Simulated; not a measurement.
Relaxing Rb2PdBr6

Computed with DFT PBE, scalar-relativistic, plane waves, PAW.

The start is a database structure of Rb2PdBr6, space group Fm-3m (No. 225).

The final relaxation ran on this input, with the default PAW datasets:

```yaml
crystal:
  lattice:
    - [0.0, 5.3526662184, 5.3526662184]
    - [5.3526662184, 0.0, 5.3526662184]
    - [5.3526662184, 5.3526662184, 0.0]
  atoms:
    - { symbol: Rb, position: [0.25, 0.25, 0.25] }
    - { symbol: Rb, position: [0.75, 0.75, 0.75] }
    - { symbol: Pd, position: [0.0, 0.0, 0.0] }
    - { symbol: Br, position: [0.7657919985, 0.2342080015, 0.2342080015] }
    - { symbol: Br, position: [0.2342080015, 0.7657919985, 0.2342080015] }
    - { symbol: Br, position: [0.2342080015, 0.7657919985, 0.7657919985] }
    - { symbol: Br, position: [0.7657919985, 0.2342080015, 0.7657919985] }
    - { symbol: Br, position: [0.2342080015, 0.2342080015, 0.7657919985] }
    - { symbol: Br, position: [0.7657919985, 0.7657919985, 0.2342080015] }
basis:
  ecutwfc: 420
kpoints:
  mp_grid: { grid: [6, 6, 6] }
hamiltonian:
  xc: pbe
scf:
  occupations: { method: gaussian, width: 0.02 }
output:
  forces: true
  stress: true
  eigenvalues: true
  write_density: true
  write_potential: true
  elf: true
  volumetric_format: npy
relax:
  adjacent_minimum: "off"
  f_tol: 0.01
  max_steps: 80
  cell: { stress_tol: 0.05 }
```

Launched as:

```bash
dft run input.yaml --threads 1 --pin off --max-ram 2560MiB --backend cpu --events-out ev --progress --plain --runs-dir out
```

Time: 33 s on 1 thread of Arm Neoverse V2, with other jobs on the host, peak memory 0.61 GiB.

The program printed at the end:

```
SCF converged after 5 iterations
Free energy (F): -30215.555911 eV
Harris-Foulkes:  -30215.555911 eV  (|F-HF|=5.82e-11)
Internal energy: -30215.555911 eV  (E = F + TS)
E sigma→0 (E₀):  -30215.555911 eV
Fermi energy:    2.876018 eV
--- Per-component energies (eV) ---
  E_band       = -720.508870
  E_kinetic    = 1692.043170
  E_local      = -6993.386622  (includes V_loc(G=0)·N_el)
  E_nonlocal   = 982.960896
  E_hartree    = 2585.692597
  E_xc         = -2013.674392
  E_vxc        = -1102.760848  (∫ρ·V_xc dr)
  E_paw        = -22464.952980  (= ΣΔE_a)
  E_vpaw       = -470.750629  (= ΣTr[D̂ρ^β])
  E_aug_tail   = 0.000196  (compensation charges beyond the density's cutoff)
  E_ewald      = -4004.238777
  E_smearing   =  0.000000  (= −TS)
  E_closure    =  0.000000  (closes the sum)
  Σ components = -30215.555911   (vs F -30215.555911, Δ=0.00e0)
--- Forces (eV/Å), atoms counted from 1 ---
  atom   1  Rb     0.00000000     0.00000000     0.00000000
  atom   2  Rb     0.00000000     0.00000000     0.00000000
  atom   3  Pd     0.00000000     0.00000000     0.00000000
  atom   4  Br    -0.00034553     0.00000000     0.00000000
  atom   5  Br     0.00000000    -0.00034553     0.00000000
  atom   6  Br     0.00034553     0.00000000     0.00000000
  atom   7  Br     0.00000000     0.00034553     0.00000000
  atom   8  Br     0.00000000     0.00000000    -0.00034553
  atom   9  Br     0.00000000     0.00000000     0.00034553
  max |Σ_I F_I| component: 1.10e-17 eV/Å
--- Stress (GPa, compression-positive) ---
        0.005284       0.000000       0.000000
        0.000000       0.005284       0.000000
        0.000000       0.000000       0.005284
  P = ⅓ Tr σ = 0.0053 GPa (0.053 kbar)
--- Relaxed structure (1 steps of the walk, 1 accepted, 1 SCFs on fresh bases) ---
  F+E_penalty+E_count = -30215.55591094 eV   max|allowed force component| = 3.455e-4 eV/Å   (the final SCF, on the basis selected at the relaxed cell)
  cell:  # Å, volume = 306.7189 Å³
    - [0.0, 5.352666, 5.352666]
    - [5.352666, 0.0, 5.352666]
    - [5.352666, 5.352666, 0.0]
  atoms:
    - { symbol: Rb, position: [0.250000, 0.250000, 0.250000] }
    - { symbol: Rb, position: [0.750000, 0.750000, 0.750000] }
    - { symbol: Pd, position: [0.0, 0.0, 0.0] }
    - { symbol: Br, position: [0.765792, 0.234208, 0.234208] }
    - { symbol: Br, position: [0.234208, 0.765792, 0.234208] }
    - { symbol: Br, position: [0.234208, 0.765792, 0.765792] }
    - { symbol: Br, position: [0.765792, 0.234208, 0.765792] }
    - { symbol: Br, position: [0.234208, 0.234208, 0.765792] }
    - { symbol: Br, position: [0.765792, 0.765792, 0.234208] }
```

Total energies depend on the potentials used, so only differences within one code and one set of settings carry meaning.

The result has space group Fm-3m (No. 225). Rb is coordinated by 12 Br at 3.79 Å; around Pd lie 6 Br at 2.51 Å; Br has 1 Pd at 2.51 Å.

Against the elements it lies at -0.991 eV/atom. The zero of energy is the elements' standard structures at the same level; no fitted shifts are applied.

A structure relaxed within its symmetry needn't be a true minimum.